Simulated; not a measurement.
A run of the program is set up as follows.

File input.yaml:

```yaml
crystal:
  lattice:
    - [2.0360825463, 1.1755328062, 12.0049082522]
    - [-2.0360825463, 1.1755328062, 12.0049082522]
    - [0.0, -2.3510656124, 12.0049082522]
  atoms:
    - { symbol: Te, position: [0.88636525, 0.88636525, 0.88636525] }
    - { symbol: Te, position: [0.11363475, 0.11363475, 0.11363475] }
    - { symbol: Ge, position: [0.67776313, 0.67776313, 0.67776313] }
    - { symbol: Ge, position: [0.32223687, 0.32223687, 0.32223687] }
    - { symbol: Ga, position: [0.74540703, 0.74540703, 0.74540703] }
    - { symbol: Ga, position: [0.25459297, 0.25459297, 0.25459297] }
hamiltonian:
  xc: blyp
  pseudopotentials: { kind: paw }
kpoints:
  mp_grid: { grid: [8, 8, 8] }
  band_path:
    path:
      - [[0.0, 0.0, 0.0], [0.5, 0.0, 0.0], [0.5, 0.1730590168, -0.1730590168]]
      - [[0.8269409832, 0.5, 0.1730590168], [0.5, 0.5, 0.5], [0.0, 0.0, 0.0], [0.3365295084, 0.0, -0.3365295084]]
      - [[0.6634704916, 0.3365295084, 0.0], [0.5, 0.5, 0.0], [0.6634704916, 0.6634704916, 0.1730590168], [0.5, 0.5, 0.5]]
      - [[0.5, 0.0, 0.0], [0.8269409832, 0.3365295084, 0.3365295084]]
    npoints: 14
scf:
  occupations: { method: fermi_dirac, width: 0.05 }
  n_extra_bands: 15
output:
  forces: true
  stress: true
  eigenvalues: true
  fatbands: false
```

Potentials or basis: built-in PAW.

Run with:

```bash
$ dft run input.yaml --threads 2 --pin off --max-ram 5632MiB --backend cpu --events-out ev --progress --plain --runs-dir out
```

Problem. What does it give for the pressure?

Solution. 4.7 GPa.

Problem. Predict the band gap on the k mesh.

Solution. 0.18 eV, direct.

Problem. Predict the band gap along the path.

Solution. 0.18 eV, direct.

Problem. Estimate the largest force.

Solution. 0.388 eV/Å.

Forces in eV/Å, atoms in the order of the input:
```
Te   0.000  0.000 -0.388
Te   0.000  0.000  0.388
Ge   0.000  0.000 -0.028
Ge   0.000  0.000  0.028
Ga   0.000  0.000  0.002
Ga   0.000  0.000 -0.002
```

Caveat: spin-orbit coupling is left out, which moves the levels of the heavy elements; the PAW data sets come from PBE, with cores solved anew for the run's functional, which leaves a small shift of forces and pressure.

Run time: the BLYP band structure behind this (6 atoms in its input) needed 16 s of wall time on 2 threads of Intel Xeon 6975P-C (Granite Rapids), with a peak memory of 0.91 GiB. The host was shared, so the time is rough. The program was a development build.
